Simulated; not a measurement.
# Te₂W under uniaxial strain: field gradients at the nuclei

Cell: a structure deposited in the COD, its atoms then relaxed with PBE in this cell.

```yaml
crystal:
  lattice:
    - [3.49600, 0.00000, 0.00000]
    - [0.00000, 6.28200, 0.00000]
    - [0.00000, 0.00000, 14.07000]
  atoms:
    - { symbol: Te, position: [0.50000, 0.70325, 0.90379] }
    - { symbol: Te, position: [0.00000, 0.29675, 0.40379] }
    - { symbol: Te, position: [0.00000, 0.64630, 0.65652] }
    - { symbol: Te, position: [0.50000, 0.35370, 0.15652] }
    - { symbol: Te, position: [0.50000, 0.15061, 0.61085] }
    - { symbol: Te, position: [0.00000, 0.84939, 0.11085] }
    - { symbol: Te, position: [0.00000, 0.19688, 0.85826] }
    - { symbol: Te, position: [0.50000, 0.80312, 0.35826] }
    - { symbol: W, position: [0.00000, 0.45387, 0.01516] }
    - { symbol: W, position: [0.50000, 0.54613, 0.51516] }
    - { symbol: W, position: [0.50000, 0.09866, 0.99962] }
    - { symbol: W, position: [0.00000, 0.90134, 0.49962] }
```

Sites (sets of like atoms) are named by element and the number of their first atom in this list.

The numbers come from a DFT calculation (PBE, plane waves and PAW, scalar-relativistic, 420 eV cutoff, Γ-centred 12×7×3 k-points, Fermi–Dirac smearing 0.05 eV).

The cell is stretched along z (the third Cartesian axis of the run's cell), x and y held, and the ions relax again each time.

4 of the 6 sets of like atoms are followed.

| strain along z (%) | Te1: V along z (10²¹ V/m²) | Te3: V along z (10²¹ V/m²) | Te5: V along z (10²¹ V/m²) | Te7: V along z (10²¹ V/m²) |
| --- | --- | --- | --- | --- |
| -3 | -16.04 | -9.62 | -16.13 | -8.89 |
| -2 | ? | ? | ? | ? |
| -1 | -18.11 | -10.39 | -18.13 | -9.87 |
| 0 | -19.05 | -10.80 | -19.04 | -10.30 |
| +1 | -19.81 | -11.14 | -19.81 | -10.75 |
| +2 | -20.39 | -11.40 | -20.40 | -11.10 |
| +3 | -20.88 | -11.62 | -20.89 | -11.37 |

(1) Estimate the row at -2 % from the others.

## Answers

(1) Te1: -17.13; Te3: -10.06; Te5: -17.19; Te7: -9.45. Worked for Te1: a straight line through the other 6 rows has a slope of -0.811 × 10²¹ V/m² per per cent of strain and gives -17.15 at -2 %, against -17.13 from the run; over all rows the step per per cent runs from -1.09 at the compressed end to -0.49 at the stretched end, so the response isn't a straight line. Worked for Te3: a straight line through the other 6 rows has a slope of -0.339 × 10²¹ V/m² per per cent of strain and gives -10.04 at -2 %, against -10.06 from the run; over all rows the step per per cent runs from -0.44 at the compressed end to -0.22 at the stretched end, so the response isn't a straight line.

With no gap above 0.1 eV, as in a metal, the gradients converge slowly in k; expect changes of a tenth or more on a denser mesh. Without spin–orbit coupling the gradients at and beside Te and W can be off by some per cent, at some sites by more.

Cost: 7 timed runs behind this (inputs of 12 atoms) took 93 s to 2.6 min of wall time each (median 2.2 min), on 4 threads of Intel Xeon Platinum 8375C (Ice Lake). Launch command: `dft run input.yaml --threads 4 --pin off --max-ram 8192MiB --backend cpu --events-out ev --progress --plain --runs-dir out`. The hosts were shared, and the program was a development build.
